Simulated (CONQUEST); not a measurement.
# MoP (P-6m2) in CONQUEST: further runs, part 2 of 2

CONQUEST 1.3. Earlier steps stand in the parts before.

**5. Single point, PBE (atoms moved at random, drawn with an rms of 0.05 Å)**

File Conquest_input:

```
IO.Title MoP
IO.Coordinates coords.dat
IO.FractionalAtomicCoords T
IO.Iprint 2
IO.Iprint_init 1
General.NumberOfSpecies 2
General.PseudopotentialType hamann
AtomMove.TypeOfRun static
AtomMove.FullStress T
Grid.GridCutoff 120
DM.SolutionMethod diagon
Diag.MPMesh T
Diag.GammaCentred T
Diag.MPMeshX 8
Diag.MPMeshY 8
Diag.MPMeshZ 5
Diag.kT 0.00183747
minE.SCTolerance 1e-6
SC.MaxIters 100
IO.AtomChargeOutput T
%block ChemicalSpeciesLabel
1 95.940 Mo
2 30.970 P
%endblock
```

File coords.dat:

```
    6.0301160637     0.0000000000     0.0000000000
    0.0000000000     6.0905872997     0.0000000000
    0.0000000000     0.0000000000    10.5492066513
4
  0.0014200000   0.0082440000   0.0021440000 1 T T T
  0.0014200000   0.5082440000   0.5021440000 1 T T T
  0.4901150000   0.0126545000   0.3387085000 2 T T T
  0.4901150000   0.5126545000   0.8387085000 2 T T T
```

Potentials or basis: PseudoDojo NC PBE, DZ, grid cutoff 120 Ha.

On the command line:

```
$ OMP_NUM_THREADS=1 Conquest
```

What it wrote:

```text
Simulation cell dimensions:     6.0301 a0 x     6.0906 a0 x    10.5492 a0

      Atomic coordinates (a0)
         Atom         X         Y         Z  Species
            1    0.0086    0.0502    0.0226        1
            2    0.0086    3.0955    5.2972        1
            3    2.9555    0.0771    3.5731        2
            4    2.9555    3.1224    8.8477        2

         Monkhorst-Pack mesh:   8 x   8 x   5 gamma-centred
        This calculation includes non-local pseudopotentials,
         with a maximum core radius of      7.91802317

    Job title: MoP
    Job to be run: static calculation

[... 5 lines left out ...]
      Using Fermi-Dirac smearing

    Integration grid size:     32 x   32 x   60

    Integration grid spacing:  0.188 a0 x 0.190 a0 x 0.176 a0

    Number of species:  2
    --------------------------------------------------------
    |   #  mass (au)  Charge (e)  SF Rad (a0)  NSF  Label  |
    --------------------------------------------------------
    |   1     95.940      14.000        8.184   16  Mo     |
    |   2     30.970       5.000        7.042    8  P      |
    --------------------------------------------------------
          SCF tolerance:                 0.00000100
          SCF iterations:               100

    The functional used will be GGA PBE96

           radial cut-off to be used is taken to be max PAO cut-off radius for this species:    7.918023

[... 31 lines left out ...]
          Total number of electrons        :        38.000011993099172
[... 10 lines left out ...]
          DFT Total Energy                 :      -154.381306878238348 Ha
          Total number of electrons        :        38.000018881200546
    PulayMixSC: Pulay iteration     5 residual:              0.57877E-04
          Harris-Foulkes Energy            :      -154.381328382882202 Ha
          GroundState Energy (E-(1/2)TS)   :      -154.381568752818396 Ha
          Free Energy (E-TS)               :      -154.381809122754561 Ha
          DFT Total Energy                 :      -154.381327876814709 Ha
          Total number of electrons        :        38.000019773451477
    PulayMixSC: Pulay iteration     6 residual:              0.73733E-05
          Harris-Foulkes Energy            :      -154.381328081821835 Ha
          GroundState Energy (E-(1/2)TS)   :      -154.381568424989695 Ha
          Free Energy (E-TS)               :      -154.381808768157526 Ha
          DFT Total Energy                 :      -154.381328080275296 Ha
          Total number of electrons        :        38.000019041514633
    PulayMixSC: Pulay iteration     7 residual:              0.49391E-06
    PulayMixSC: Reached SCF tolerance of  0.49391E-06 after      7 iterations
      | Number of electrons      =        38.000019
      |* band energy as 2Tr[K.H] =       -36.161012522790813 Ha
      |  screened ion-ion energy =      -121.088597203177912 Ha
      |  Ha correction           =         1.656900025130753 Ha
      |  XC correction           =         1.211394615570079 Ha
      | GS Energy as E-(1/2)TS   =      -154.381568424989695 Ha
      | Free Energy as E-TS      =      -154.381808768157526 Ha
      |* Harris-Foulkes energy   =      -154.381328081821835 Ha
      |* DFT total energy        =      -154.381328080275296 Ha
      |  estimated accuracy      =        -0.000000001546539 Ha

    force: Forces on atoms (Ha/a0)
    force:  Atom   X              Y              Z
    force:     1  -0.0127412610   0.0048042573   0.0059551507
    force:     2  -0.0127412610   0.0048042573   0.0059551507
    force:     3   0.0126824419  -0.0047055850  -0.0060106277
    force:     4   0.0126824419  -0.0047055850  -0.0060106277

    force: Maximum force :        0.01274126(Ha/a0) on atom         1 in x direction
    force: Force Residual:        0.01483238 Ha/a0
    force: Total stress:        -21.39840299     0.13301903     0.19143781 GPa
                             0.13301903   -15.32567837    -0.88877007
                             0.19143781    -0.88877007   -12.93827759
    force: Average pressure:     16.55411965 GPa

    force: Finished force
    get_E_and_F: Change in energy during last step of electronic optimisation:  0.30106E-06

    BIBLIOGRAPHY: Please consider citing the following references in the conquest.bib file

    CONQUEST:         Bowler2002pt, Miyazaki2004, Nakata2020
    Basis:            Bowler2019
    DM:               Bowler:2006xr
    Pseudopotentials: Hamann2013, Bowler2019
    XC functional:    Perdew1996
```

Hardware: 1 thread of Intel Xeon Platinum 8488C (Sapphire Rapids), shared host.

What came out:

| Quantity | Value |
| --- | --- |
| Free energy | -4200.9430 eV |
| Pressure | 16.6 GPa |
| Largest force | 0.764 eV/Å |
| Band gap on the k mesh | none (metal or under the smearing width) |
| Mulliken charges | Mo +0.40; P -0.40 e |

Forces in eV/Å, atoms in the order of the input:
```
Mo  -0.655  0.247  0.306
Mo  -0.655  0.247  0.306
P    0.652 -0.242 -0.309
P    0.652 -0.242 -0.309
```

Caveat: the atomic basis is small; Mulliken charges move with the basis; the basis of atomic orbitals isn't converged, which shifts pressures, moduli and gaps.

**6. Single point, PBE (atoms moved at random, drawn with an rms of 0.05 Å)**

Conquest_input is that of step 5.

coords.dat is that of step 5.

Potentials or basis: PseudoDojo NC PBE, SZP, grid cutoff 120 Ha.

On the command line:

```
$ OMP_NUM_THREADS=1 Conquest
```

What it wrote:

```text
Simulation cell dimensions:     6.0301 a0 x     6.0906 a0 x    10.5492 a0

      Atomic coordinates (a0)
         Atom         X         Y         Z  Species
            1    0.0086    0.0502    0.0226        1
            2    0.0086    3.0955    5.2972        1
            3    2.9555    0.0771    3.5731        2
            4    2.9555    3.1224    8.8477        2

         Monkhorst-Pack mesh:   8 x   8 x   5 gamma-centred
        This calculation includes non-local pseudopotentials,
         with a maximum core radius of      7.91802317

    Job title: MoP
    Job to be run: static calculation

[... 5 lines left out ...]
      Using Fermi-Dirac smearing

    Integration grid size:     32 x   32 x   60

    Integration grid spacing:  0.188 a0 x 0.190 a0 x 0.176 a0

    Number of species:  2
    --------------------------------------------------------
    |   #  mass (au)  Charge (e)  SF Rad (a0)  NSF  Label  |
[... 65 lines left out ...]
          DFT Total Energy                 :      -154.435833152550629 Ha
          Total number of electrons        :        38.000028428422077
    PulayMixSC: Pulay iteration     7 residual:              0.56740E-06
    PulayMixSC: Reached SCF tolerance of  0.56740E-06 after      7 iterations
      | Number of electrons      =        38.000028
      |* band energy as 2Tr[K.H] =       -36.391521025699177 Ha
      |  screened ion-ion energy =      -121.088597203177912 Ha
      |  Ha correction           =         1.841195130594536 Ha
      |  XC correction           =         1.203109230317460 Ha
      | GS Energy as E-(1/2)TS   =      -154.436077128510021 Ha
      | Free Energy as E-TS      =      -154.436321102171746 Ha
      |* Harris-Foulkes energy   =      -154.435833154848297 Ha
      |* DFT total energy        =      -154.435833152550629 Ha
      |  estimated accuracy      =        -0.000000002297668 Ha

    force: Forces on atoms (Ha/a0)
    force:  Atom   X              Y              Z
    force:     1  -0.0113838639   0.0046404270   0.0056420668
    force:     2  -0.0113838639   0.0046404270   0.0056420668
    force:     3   0.0112938481  -0.0045118448  -0.0058057645
    force:     4   0.0112938481  -0.0045118448  -0.0058057645

    force: Maximum force :        0.01138386(Ha/a0) on atom         1 in x direction
    force: Force Residual:        0.01350136 Ha/a0
    force: Total stress:        -10.88884108     0.15819600     0.19343406 GPa
                             0.15819600    -9.15099336    -0.75541272
                             0.19343406    -0.75541272    -7.02354284
    force: Average pressure:      9.02112576 GPa

    force: Finished force
    get_E_and_F: Change in energy during last step of electronic optimisation:  0.24157E-06

    BIBLIOGRAPHY: Please consider citing the following references in the conquest.bib file

    CONQUEST:         Bowler2002pt, Miyazaki2004, Nakata2020
    Basis:            Bowler2019
    DM:               Bowler:2006xr
    Pseudopotentials: Hamann2013, Bowler2019
    XC functional:    Perdew1996
```

Hardware: 1 thread of Intel Xeon Platinum 8488C (Sapphire Rapids), shared host.

What came out:

```yaml
Free_energy: -4202.4264 eV
Pressure: 9.0 GPa
Largest_force: 0.696 eV/Å
Band_gap_on_the_k_mesh: none (metal or under the smearing width)
Mulliken_charges: Mo +0.36; P -0.36 e
```

Forces in eV/Å, atoms in the order of the input:
```
Mo  -0.585  0.239  0.290
Mo  -0.585  0.239  0.290
P    0.581 -0.232 -0.299
P    0.581 -0.232 -0.299
```

Caveat: the atomic basis is small; Mulliken charges move with the basis; the basis of atomic orbitals isn't converged, which shifts pressures, moduli and gaps.

**7. Overview**

| potentials or basis | cell | gap on the mesh (eV) | pressure (GPa) | largest force (eV/Å) |
| --- | --- | --- | --- | --- |
| PseudoDojo NC PBE, SZP, grid cutoff 120 Ha | as given | none | 8.7 | 0.02 |
| PseudoDojo NC PBE, SZ, grid cutoff 120 Ha | as given | none | 27.4 | 0.02 |
| PseudoDojo NC PBE, DZP, grid cutoff 120 Ha | atoms moved at random, drawn with an rms of 0.05 Å | none | 6.3 | 0.66 |
| PseudoDojo NC PBE, DZ, grid cutoff 120 Ha | atoms moved at random, drawn with an rms of 0.05 Å | none | 16.6 | 0.76 |
| PseudoDojo NC PBE, SZP, grid cutoff 120 Ha | atoms moved at random, drawn with an rms of 0.05 Å | none | 9.0 | 0.70 |

Alike in all rows: task single point; level PBE; no spin polarisation; k mesh 8 × 8 × 5; smearing fermi-dirac 0.05 eV.

Caveats: the basis of atomic orbitals isn't converged, which shifts pressures, moduli and gaps; the atomic basis is small (some runs); so large a pressure means that the cell lies far from this level's equilibrium, or that cutoff or potentials fall short (some runs).

Total energies depend on the potentials used, so only differences within one code and one set of settings carry meaning.
